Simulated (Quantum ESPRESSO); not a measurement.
# BaMn2Sb2 (I4/mmm) in Quantum ESPRESSO: band structure with LDA

Aim: the band structure of BaMn2Sb2 with LDA.

All numbers are computed with Quantum ESPRESSO 7.5; they aren't measurements. Logs are shortened: lines on timing, memory, paths and dates and some standing lists are left out, and cuts for length are marked.

**Measured values to compare with.**

“Structure-Property Relationship in Layered BaMn2Sb2 and Ba2Mn3Sb2O2”, 2019, arxiv:1901.01320 reports, for a bulk crystal of BaMn2Sb2: band gap 0.411 eV (from transport).

The results are compared with them further down.

## (1) The crystal as given

Symmetry: I4/mmm, No. 139, tetragonal system. Conventional cell: a = 4.530 Å, b = 4.530 Å, c = 12.944 Å, α = 90.00°, β = 90.00°, γ = 90.00°. Ba (site symmetry 4/mmm) is surrounded by 8 Sb at 3.66 Å and 8 Mn at 3.95 Å. Sb (site symmetry 4mm) is surrounded by 4 Mn at 2.70 Å. Around Mn (site symmetry -4m2) lie 4 Sb at 2.70 Å.

The cell is a database's computed one.

## (2) Band structure, LDA, collinear spin, ferromagnetic start

Contents of pw.in:

```
&CONTROL
  calculation = 'scf'
  prefix = 'pwscf'
  outdir = './tmp'
  pseudo_dir = './pseudo'
  tprnfor = .true.
  tstress = .true.
  disk_io = 'low'
/
&SYSTEM
  ibrav = 0
  A = 7.22132129
  nat = 5
  ntyp = 3
  ecutwfc = 45
  ecutrho = 360
  nbnd = 49
  occupations = 'smearing'
  smearing = 'fd'
  degauss = 0.00367493
  nspin = 2
  starting_magnetization(1) = 0
  starting_magnetization(2) = 0
  starting_magnetization(3) = 0.2667
/
&ELECTRONS
  conv_thr = 1d-09
  electron_maxstep = 120
  mixing_beta = 0.3
/
ATOMIC_SPECIES
Ba   137.3270 ba_lda_v1.uspp.F.UPF
Sb   121.7600 sb_lda_v1.4.uspp.F.UPF
Mn    54.9380 mn_lda_v1.5.uspp.F.UPF
CELL_PARAMETERS alat
  -0.3136756985    0.3136756985    0.8962226911
   0.3136756985   -0.3136756985    0.8962226911
   0.3136756985    0.3136756985   -0.8962226911
ATOMIC_POSITIONS alat
Ba     0.0000000000    0.0000000000    0.0000000000
Sb     0.0000000000    0.0000000000    0.6520324794
Sb     0.0000000000    0.0000000000    1.1404129029
Mn     0.3136756985    0.0000000000    0.4481113456
Mn     0.0000000000    0.3136756985    0.4481113456
K_POINTS automatic
8 8 8 0 0 0
```

Contents of bands.in:

```
&CONTROL
  calculation = 'bands'
  prefix = 'pwscf'
  outdir = './tmp'
  pseudo_dir = './pseudo'
  disk_io = 'low'
  verbosity = 'high'
/
&SYSTEM
  ibrav = 0
  A = 7.22132129
  nat = 5
  ntyp = 3
  ecutwfc = 45
  ecutrho = 360
  nbnd = 49
  occupations = 'smearing'
  smearing = 'fd'
  degauss = 0.00367493
  nspin = 2
  starting_magnetization(1) = 0
  starting_magnetization(2) = 0
  starting_magnetization(3) = 0.2667
/
&ELECTRONS
  conv_thr = 1d-08
  electron_maxstep = 120
  mixing_beta = 0.3
  diago_full_acc = .true.
/
ATOMIC_SPECIES
Ba   137.3270 ba_lda_v1.uspp.F.UPF
Sb   121.7600 sb_lda_v1.4.uspp.F.UPF
Mn    54.9380 mn_lda_v1.5.uspp.F.UPF
CELL_PARAMETERS alat
  -0.3136756985    0.3136756985    0.8962226911
   0.3136756985   -0.3136756985    0.8962226911
   0.3136756985    0.3136756985   -0.8962226911
ATOMIC_POSITIONS alat
Ba     0.0000000000    0.0000000000    0.0000000000
Sb     0.0000000000    0.0000000000    0.6520324794
Sb     0.0000000000    0.0000000000    1.1404129029
Mn     0.3136756985    0.0000000000    0.4481113456
Mn     0.0000000000    0.3136756985    0.4481113456
K_POINTS crystal
60
 0.0000000000  0.0000000000  0.0000000000 1
 0.0000000000  0.0000000000  0.0555555556 1
 0.0000000000  0.0000000000  0.1111111111 1
 0.0000000000  0.0000000000  0.1666666667 1
 0.0000000000  0.0000000000  0.2222222222 1
 0.0000000000  0.0000000000  0.2777777778 1
 0.0000000000  0.0000000000  0.3333333333 1
 0.0000000000  0.0000000000  0.3888888889 1
 0.0000000000  0.0000000000  0.4444444444 1
 0.0000000000  0.0000000000  0.5000000000 1
-0.0612491239  0.0612491239  0.5000000000 1
-0.1051242115  0.1051242115  0.4561249124 1
-0.1489992991  0.1489992991  0.4122498248 1
-0.1928743867  0.1928743867  0.3683747372 1
-0.2367494743  0.2367494743  0.3244996496 1
-0.2806245620  0.2806245620  0.2806245620 1
-0.2405353388  0.2405353388  0.2405353388 1
-0.2004461157  0.2004461157  0.2004461157 1
-0.1603568925  0.1603568925  0.1603568925 1
-0.1202676694  0.1202676694  0.1202676694 1
-0.0801784463  0.0801784463  0.0801784463 1
-0.0400892231  0.0400892231  0.0400892231 1
 0.0000000000  0.0000000000  0.0000000000 1
 0.1250000000  0.1250000000 -0.1250000000 1
 0.2500000000  0.2500000000 -0.2500000000 1
 0.3750000000  0.3750000000 -0.3750000000 1
 0.5000000000  0.5000000000 -0.5000000000 1
 0.4634374270  0.5365625730 -0.4634374270 1
 0.4268748540  0.5731251460 -0.4268748540 1
 0.3903122810  0.6096877190 -0.3903122810 1
 0.3537497080  0.6462502920 -0.3537497080 1
 0.3171871350  0.6828128650 -0.3171871350 1
 0.2806245620  0.7193754380 -0.2806245620 1
 0.1403122810  0.6096877190 -0.1403122810 1
 0.0000000000  0.5000000000  0.0000000000 1
 0.0312500000  0.4687500000  0.0312500000 1
 0.0625000000  0.4375000000  0.0625000000 1
 0.0937500000  0.4062500000  0.0937500000 1
 0.1250000000  0.3750000000  0.1250000000 1
 0.1562500000  0.3437500000  0.1562500000 1
 0.1875000000  0.3125000000  0.1875000000 1
 0.2187500000  0.2812500000  0.2187500000 1
 0.2500000000  0.2500000000  0.2500000000 1
 0.3333333333  0.3333333333  0.1462502920 1
 0.4166666667  0.4166666667  0.0425005841 1
 0.5000000000  0.5000000000 -0.0612491239 1
 0.5000000000  0.5000000000 -0.1011355672 1
 0.5000000000  0.5000000000 -0.1410220105 1
 0.5000000000  0.5000000000 -0.1809084538 1
 0.5000000000  0.5000000000 -0.2207948970 1
 0.5000000000  0.5000000000 -0.2606813403 1
 0.5000000000  0.5000000000 -0.3005677836 1
 0.5000000000  0.5000000000 -0.3404542269 1
 0.5000000000  0.5000000000 -0.3803406702 1
 0.5000000000  0.5000000000 -0.4202271134 1
 0.5000000000  0.5000000000 -0.4601135567 1
 0.5000000000  0.5000000000 -0.5000000000 1
 0.0000000000  0.0000000000  0.5000000000 1
 0.1250000000  0.1250000000  0.3750000000 1
 0.2500000000  0.2500000000  0.2500000000 1
```

Potentials or basis: GBRV 1.5 LDA.

Started as:

```bash
> OMP_NUM_THREADS=1 mpirun -n 2 pw.x -nk 2 -in pw.in > pw.out
> OMP_NUM_THREADS=1 mpirun -n 2 pw.x -nk 2 -in bands.in > bands.out
```

pw.out:

```text
This program is part of the open-source Quantum ESPRESSO suite
     for quantum simulation of materials; please cite
         "P. Giannozzi et al., J. Phys.:Condens. Matter 21 395502 (2009);
         "P. Giannozzi et al., J. Phys.:Condens. Matter 29 465901 (2017);
         "P. Giannozzi et al., J. Chem. Phys. 152 154105 (2020);
     in publications or presentations arising from this work. More details at

     Message from routine setup:
     using ibrav=0 with symmetry is DISCOURAGED, use correct ibrav instead

     K-points division:     npool     =       2
     Subspace diagonalization in iterative solution of the eigenvalue problem:
     a serial algorithm will be used

     G-vector sticks info
     --------------------
     sticks:   dense  smooth     PW     G-vecs:    dense   smooth      PW
     Sum        4249    2121    705               103401    36545    7143

     Using Slab Decomposition

     bravais-lattice index     =            0
     lattice parameter (alat)  =      13.6463  a.u.
     unit-cell volume          =     896.3637 (a.u.)^3
     number of atoms/cell      =            5
     number of atomic types    =            3
     number of electrons       =        70.00
     number of Kohn-Sham states=           49
     kinetic-energy cutoff     =      45.0000  Ry
     charge density cutoff     =     360.0000  Ry
     scf convergence threshold =      1.0E-09
     mixing beta               =       0.3000
     number of iterations used =            8  plain     mixing
     Exchange-correlation=  SLA  PZ   NOGX NOGC
                           (   1   1   0   0   0   0   0)

     celldm(1)=  13.646319  celldm(2)=   0.000000  celldm(3)=   0.000000
     celldm(4)=   0.000000  celldm(5)=   0.000000  celldm(6)=   0.000000

     crystal axes: (cart. coord. in units of alat)
               a(1) = (  -0.313676   0.313676   0.896223 )
               a(2) = (   0.313676  -0.313676   0.896223 )
               a(3) = (   0.313676   0.313676  -0.896223 )

     reciprocal axes: (cart. coord. in units 2 pi/alat)
               b(1) = ( -0.000000  1.594003  0.557897 )
               b(2) = (  1.594003 -0.000000  0.557897 )
               b(3) = (  1.594003  1.594003  0.000000 )

     PseudoPot. # 1 for Ba read from file:
     ba_lda_v1.uspp.F.UPF
     Pseudo is Ultrasoft + core correction, Zval = 10.0
     Generated by new atomic code, or converted to UPF format
     Using radial grid of  907 points,  7 beta functions with:
                l(1) =   0
                l(2) =   0
                l(3) =   1
                l(4) =   1
                l(5) =   2
                l(6) =   2
                l(7) =   3
     Q(r) pseudized with  6 coefficients,  rinner =    1.700   1.700   1.700
                                                       1.700   1.700   1.700
                                                       1.700

     PseudoPot. # 2 for Sb read from file:
     sb_lda_v1.4.uspp.F.UPF
     Pseudo is Ultrasoft + core correction, Zval = 15.0
     Generated by new atomic code, or converted to UPF format
     Using radial grid of  891 points,  6 beta functions with:
                l(1) =   0
                l(2) =   0
                l(3) =   1
                l(4) =   1
                l(5) =   2
                l(6) =   2
     Q(r) pseudized with  8 coefficients,  rinner =    1.350   1.350   1.350
                                                       1.350   1.350

     PseudoPot. # 3 for Mn read from file:
     mn_lda_v1.5.uspp.F.UPF
     Pseudo is Ultrasoft + core correction, Zval = 15.0
     Generated by new atomic code, or converted to UPF format
     Using radial grid of  859 points,  6 beta functions with:
                l(1) =   0
                l(2) =   0
                l(3) =   1
                l(4) =   1
                l(5) =   2
                l(6) =   2
     Q(r) pseudized with  8 coefficients,  rinner =    0.950   0.950   0.950
                                                       0.950   0.950

     atomic species   valence    mass     pseudopotential
     Ba               10.00   137.32700     Ba( 1.00)
     Sb               15.00   121.76000     Sb( 1.00)
     Mn               15.00    54.93800     Mn( 1.00)

     Starting magnetic structure
     atomic species   magnetization
     Ba              0.000
     Sb              0.000
     Mn              0.267

     16 Sym. Ops., with inversion, found

   Cartesian axes

     site n.     atom                  positions (alat units)
         1        Ba     tau(   1) = (   0.0000000   0.0000000   0.0000000  )
         2        Sb     tau(   2) = (   0.0000000   0.0000000   0.6520325  )
         3        Sb     tau(   3) = (   0.0000000   0.0000000   1.1404129  )
         4        Mn     tau(   4) = (   0.3136757   0.0000000   0.4481113  )
         5        Mn     tau(   5) = (   0.0000000   0.3136757   0.4481113  )

     number of k points=    59  Fermi-Dirac smearing, width (Ry)=  0.0037
                       cart. coord. in units 2pi/alat
        k(    1) = (   0.0000000   0.0000000   0.0000000), wk =   0.0019531
        k(    2) = (   0.1992504   0.1992504   0.0000000), wk =   0.0078125
        k(    3) = (   0.3985007   0.3985007   0.0000000), wk =   0.0078125
        k(    4) = (   0.5977511   0.5977511   0.0000000), wk =   0.0078125
        k(    5) = (  -0.7970015  -0.7970015   0.0000000), wk =   0.0039062
        k(    6) = (   0.1992504  -0.0000000   0.0697371), wk =   0.0156250
[... 51 lines left out ...]
        k(   58) = (  -1.3947526  -0.1992504   0.0000000), wk =   0.0078125
        k(   59) = (  -1.5940030  -1.5940030  -0.5578971), wk =   0.0019531

     Dense  grid:   103401 G-vectors     FFT dimensions: (  90,  90,  90)

     Smooth grid:    36545 G-vectors     FFT dimensions: (  60,  60,  60)

     Check: negative core charge=   -0.000007
     Generating pointlists ...
     new r_m :   0.2089 (alat units)  2.8504 (a.u.) for type    1
     new r_m :   0.1543 (alat units)  2.1060 (a.u.) for type    2
     new r_m :   0.1543 (alat units)  2.1060 (a.u.) for type    3

     Initial potential from superposition of free atoms

     starting charge      66.9871, renormalised to      70.0000

     negative rho (up, down):  5.166E-02 5.168E-02
     Starting wfcs are   57 randomized atomic wfcs

     Self-consistent Calculation

     iteration #  1     ecut=    45.00 Ry     beta= 0.30
     Davidson diagonalization with overlap
     ethr =  1.00E-02,  avg # of iterations =  4.4

     negative rho (up, down):  4.667E-02 4.678E-02

     total energy              =    -856.35889636 Ry
     estimated scf accuracy    <      16.05415623 Ry

     total magnetization       =     3.78 Bohr mag/cell
     absolute magnetization    =     4.05 Bohr mag/cell

     iteration #  2     ecut=    45.00 Ry     beta= 0.30
     Davidson diagonalization with overlap
     ethr =  1.00E-02,  avg # of iterations =  3.5

     negative rho (up, down):  4.608E-02 4.616E-02
[... 43 lines left out ...]
     iteration #  6     ecut=    45.00 Ry     beta= 0.30
     Davidson diagonalization with overlap
     ethr =  2.60E-05,  avg # of iterations =  6.4

     negative rho (up, down):  4.493E-02 4.538E-02

     total energy              =    -861.91576130 Ry
     estimated scf accuracy    <       0.00336438 Ry

     total magnetization       =     6.99 Bohr mag/cell
     absolute magnetization    =     7.32 Bohr mag/cell

     iteration #  7     ecut=    45.00 Ry     beta= 0.30
     Davidson diagonalization with overlap
     c_bands:  1 eigenvalues not converged
     ethr =  4.81E-06,  avg # of iterations =  4.2

     negative rho (up, down):  4.487E-02 4.538E-02

     total energy              =    -861.91642667 Ry
     estimated scf accuracy    <       0.00158977 Ry

     total magnetization       =     7.09 Bohr mag/cell
     absolute magnetization    =     7.44 Bohr mag/cell

     iteration #  8     ecut=    45.00 Ry     beta= 0.30
     Davidson diagonalization with overlap
     ethr =  2.27E-06,  avg # of iterations =  3.3

     negative rho (up, down):  4.488E-02 4.538E-02

     total energy              =    -861.91674101 Ry
     estimated scf accuracy    <       0.00024975 Ry
[... 142 lines left out ...]
     total energy              =    -861.91700105 Ry
     estimated scf accuracy    <          1.3E-09 Ry

     total magnetization       =     7.32 Bohr mag/cell
     absolute magnetization    =     7.66 Bohr mag/cell

     iteration # 21     ecut=    45.00 Ry     beta= 0.30
     Davidson diagonalization with overlap
     ethr =  1.91E-12,  avg # of iterations =  2.1

     negative rho (up, down):  4.470E-02 4.531E-02

     Magnetic moment per site  (integrated on atomic sphere of radius R)
     atom   1 (R=0.209)  charge=  8.1939  magn=  0.0370
     atom   2 (R=0.154)  charge= 12.3058  magn= -0.0442
     atom   3 (R=0.154)  charge= 12.3058  magn= -0.0442
     atom   4 (R=0.154)  charge= 13.5338  magn=  3.4505
     atom   5 (R=0.154)  charge= 13.5338  magn=  3.4505

     End of self-consistent calculation

     Number of k-points >= 100: set verbosity='high' to print the bands.

     the Fermi energy is    10.4325 ev

!    total energy              =    -861.91700105 Ry
     estimated scf accuracy    <          1.6E-10 Ry
     smearing contrib. (-TS)   =      -0.00326992 Ry
     internal energy E=F+TS    =    -861.91373113 Ry

     The total energy is F=E-TS. E is the sum of the following terms:
     one-electron contribution =    -529.22281532 Ry
     hartree contribution      =     294.92294915 Ry
     xc contribution           =    -167.17727467 Ry
     ewald contribution        =    -460.43659029 Ry

     total magnetization       =     7.32 Bohr mag/cell
     absolute magnetization    =     7.66 Bohr mag/cell

     convergence has been achieved in  21 iterations

     negative rho (up, down):  4.470E-02 4.531E-02

     Forces acting on atoms (cartesian axes, Ry/au):

     atom    1 type  1   force =     0.00000000    0.00000000    0.00000000
     atom    2 type  2   force =    -0.00000000   -0.00000000   -0.01747208
     atom    3 type  2   force =     0.00000000    0.00000000    0.01747208
     atom    4 type  3   force =    -0.00000000   -0.00000000   -0.00000000
     atom    5 type  3   force =     0.00000000    0.00000000   -0.00000000

     Total force =     0.024709     Total SCF correction =     0.000030

     Computing stress (Cartesian axis) and pressure

     negative rho (up, down):  4.470E-02 4.531E-02
          total   stress  (Ry/bohr**3)                   (kbar)     P=      -56.20
  -0.00039807   0.00000000   0.00000000          -58.56        0.00        0.00
   0.00000000  -0.00039807   0.00000000            0.00      -58.56        0.00
   0.00000000   0.00000000  -0.00034998            0.00        0.00      -51.48

=------------------------------------------------------------------------------=
   JOB DONE.
=------------------------------------------------------------------------------=
```

It took 16 min on 2 MPI ranks of Arm Neoverse V2, shared host; peak memory 1.3 GiB.

Results:

```yaml
Free_energy: -11726.9782 eV
Pressure: -5.6 GPa
Largest_force: 0.449 eV/Å
Band_gap_on_the_k_mesh: none (metal or under the smearing width)
Net_moment: 7.32 μB per cell
Absolute_moment: 7.66 μB per cell
Site_moments: Ba +0.04; Sb -0.04; Mn +3.45 μB
Valence_electrons_inside_the_program's_atomic_spheres: Ba 8.19; Sb 12.31; Mn 13.53
```

Forces in eV/Å, atoms in the order of the input:
```
Ba   0.000  0.000  0.000
Sb   0.000  0.000 -0.449
Sb   0.000  0.000  0.449
Mn   0.000  0.000  0.000
Mn   0.000  0.000  0.000
```

Stress tensor (GPa, compression positive):
```
-5.86  0.00  0.00
 0.00 -5.86  0.00
 0.00  0.00 -5.15
```

Levels at the corners of the path, in eV from the Fermi level:
Spin up:
```tsv
point	band 35	band 36	band 37	band 38	band 39	band 40	band 41	band 42	band 43	band 44
Γ	-1.43	-1.43	-1.16	0.22	0.92	0.92	2.11	2.22	2.50	3.30
X	-1.93	-1.74	-1.47	-0.99	-0.97	-0.82	2.44	3.25	3.57	5.11
Y	-1.94	-1.61	-1.45	-1.15	-0.97	-0.62	2.53	3.15	3.73	4.44
S	-2.13	-1.63	-0.69	-0.37	0.85	0.88	1.30	2.10	2.60	2.94
Γ	-1.43	-1.43	-1.16	0.22	0.92	0.92	2.11	2.22	2.50	3.30
Z	-1.26	-1.16	-0.84	-0.84	0.43	1.13	1.13	1.87	3.42	3.56
S1	-2.13	-1.63	-0.69	-0.37	0.85	0.88	1.30	2.10	2.60	2.94
N	-2.17	-1.87	-0.32	-0.18	-0.06	0.66	2.00	2.40	2.67	2.96
P	-1.93	-1.61	-1.61	-0.98	-0.98	-0.93	3.20	3.39	3.39	3.69
Y1	-1.94	-1.61	-1.45	-1.15	-0.97	-0.62	2.53	3.15	3.73	4.44
Z	-1.26	-1.16	-0.84	-0.84	0.43	1.13	1.13	1.87	3.42	3.56
X	-1.93	-1.74	-1.47	-0.99	-0.97	-0.82	2.44	3.25	3.57	5.11
P	-1.93	-1.61	-1.61	-0.98	-0.98	-0.93	3.20	3.39	3.39	3.69
```
Spin down:
| point | band 29 | band 30 | band 31 | band 32 | band 33 | band 34 | band 35 | band 36 |
| --- | --- | --- | --- | --- | --- | --- | --- | --- |
| Γ | -1.99 | -1.70 | -0.41 | 0.40 | 0.40 | 0.43 | 1.00 | 1.00 |
| X | -2.26 | -0.87 | -0.69 | -0.04 | 0.01 | 0.30 | 0.72 | 0.89 |
| Y | -2.35 | -1.00 | -0.63 | -0.06 | 0.03 | 0.40 | 0.73 | 0.90 |
| S | -1.79 | -1.37 | 0.04 | 0.05 | 0.42 | 0.47 | 0.66 | 0.95 |
| Γ | -1.99 | -1.70 | -0.41 | 0.40 | 0.40 | 0.43 | 1.00 | 1.00 |
| Z | -2.01 | -2.01 | -0.43 | -0.40 | -0.09 | 1.17 | 1.18 | 1.18 |
| S1 | -1.79 | -1.37 | 0.04 | 0.05 | 0.42 | 0.47 | 0.66 | 0.95 |
| N | -1.79 | -1.57 | 0.17 | 0.33 | 0.38 | 0.41 | 0.50 | 0.64 |
| P | -2.40 | -1.28 | -0.19 | -0.02 | -0.02 | 0.18 | 0.80 | 0.80 |
| Y1 | -2.35 | -1.00 | -0.63 | -0.06 | 0.03 | 0.40 | 0.73 | 0.90 |
| Z | -2.01 | -2.01 | -0.43 | -0.40 | -0.09 | 1.17 | 1.18 | 1.18 |
| X | -2.26 | -0.87 | -0.69 | -0.04 | 0.01 | 0.30 | 0.72 | 0.89 |
| P | -2.40 | -1.28 | -0.19 | -0.02 | -0.02 | 0.18 | 0.80 | 0.80 |

Caveat: spin-orbit coupling is left out, which moves the levels of the heavy elements; only a ferromagnetic start was run, and an antiferromagnetic order may lie lower in energy.

## (3) Against experiment

Step 2. Against the measured gap of BaMn2Sb2, 0.411 eV (from transport; “Structure-Property Relationship in Layered BaMn2Sb2 and Ba2Mn3Sb2O2”, 2019, arxiv:1901.01320), the calculated 0.00 eV is off by -0.41 eV. Spin-orbit coupling on Ba, Sb is left out. The value is that of LDA on a finite k mesh, which can miss the band edges, without temperature or zero-point motion. Semilocal functionals fall short of measured gaps as a rule. The run's magnetic order (collinear spin, ferromagnetic start) needn't be the measured crystal's. The cell is a database's relaxed one, not the measured one, which moves gaps too.
